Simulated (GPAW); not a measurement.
Set up this calculation in GPAW 26.7.0, as an ASE script.

```
Task                : equation of state
Functional          : LDA
Potentials or basis : the program's PAW data sets (release 1.2.1) made for this functional
Cutoff              : 600 eV
Basis               : pw
k mesh              : 5 × 5 × 5
Occupations         : fermi-dirac, width 0.05 eV
Spin                : no spin polarisation
Maxiter             : 150
Eos scales          : [0.94, 0.96, 0.98, 1.0, 1.02, 1.04, 1.06]
```

The system is GeSe2.

```
Se Ge
1.0
    -2.96832    2.96832    4.78565
     2.96832   -2.96832    4.78565
     2.96832    2.96832   -4.78565
Se Ge
4 2
Direct
  0.11296 0.12500 0.48796
  0.87500 0.36296 0.98796
  0.37500 0.88704 0.01204
  0.63704 0.62500 0.51204
  0.00000 0.00000 0.00000
  0.75000 0.25000 0.50000
```

The cell comes from a database or a generator and needn't be the stable form of this composition.

The input as run:

run.py

```python
from ase import Atoms
from ase.eos import EquationOfState
from ase.io import Trajectory
from ase.units import GPa
from gpaw import GPAW, PW

atoms = Atoms(['Se', 'Se', 'Se', 'Se', 'Ge', 'Ge'],
              cell=[[-2.9683150457, 2.9683150457, 4.7856540259],
                    [2.9683150457, -2.9683150457, 4.7856540259],
                    [2.9683150457, 2.9683150457, -4.7856540259]],
              scaled_positions=[[0.11295678, 0.125, 0.48795678],
                                [0.875, 0.36295678, 0.98795678],
                                [0.375, 0.88704322, 0.01204322],
                                [0.63704322, 0.625, 0.51204322],
                                [0.0, 0.0, 0.0],
                                [0.75, 0.25, 0.5]],
              pbc=True)

traj = Trajectory('eos.traj', 'w')
volumes, energies = [], []
for x in [0.94, 0.96, 0.98, 1.0, 1.02, 1.04, 1.06]:
    a = atoms.copy()
    a.set_cell(atoms.cell * x**(1 / 3), scale_atoms=True)
    calc = GPAW(mode=PW(600),
                xc='LDA',
                kpts={'size': (5, 5, 5), 'gamma': True},
                occupations={'name': 'fermi-dirac', 'width': 0.05},
                nbands=30,
                convergence={'density': 1e-05, 'energy': 1e-05},
                maxiter=150,
                txt=f'eos-{x:.2f}.txt')
    a.calc = calc
    energies.append(a.get_potential_energy(force_consistent=True))
    volumes.append(a.get_volume())
    p = -a.get_stress()[:3].mean() / GPa
    calc.write(f'eos-{x:.2f}.gpw')
    traj.write(a)
    print(f'{x:.2f} {volumes[-1]:10.4f} A^3 {energies[-1]:14.6f} eV {p:9.3f} GPa', flush=True)

v0, e0, B = EquationOfState(volumes, energies, eos='birchmurnaghan').fit()
print(f'V0 = {v0:.4f} A^3, E0 = {e0:.6f} eV, B0 = {B / GPa:.2f} GPa')
```

Potentials or basis: the program's PAW data sets (release 1.2.1) made for this functional, pw.

The run is started by

```bash
$ OMP_NUM_THREADS=1 python run.py
```

Results of the run:

* Equilibrium volume: 27.30 Å³/atom
* Bulk modulus at fixed shape and positions: 60 GPa
* Pressure derivative of the bulk modulus: 4.6

Caveat: the cell was scaled at fixed shape and fractional positions, which overstates the stiffness of a crystal with free parameters, most of all of layers and chains.

It took 8.9 min on 1 thread of Intel(R) Xeon(R) Processor @ 2.70GHz (shared host), peak memory 0.61 GiB.
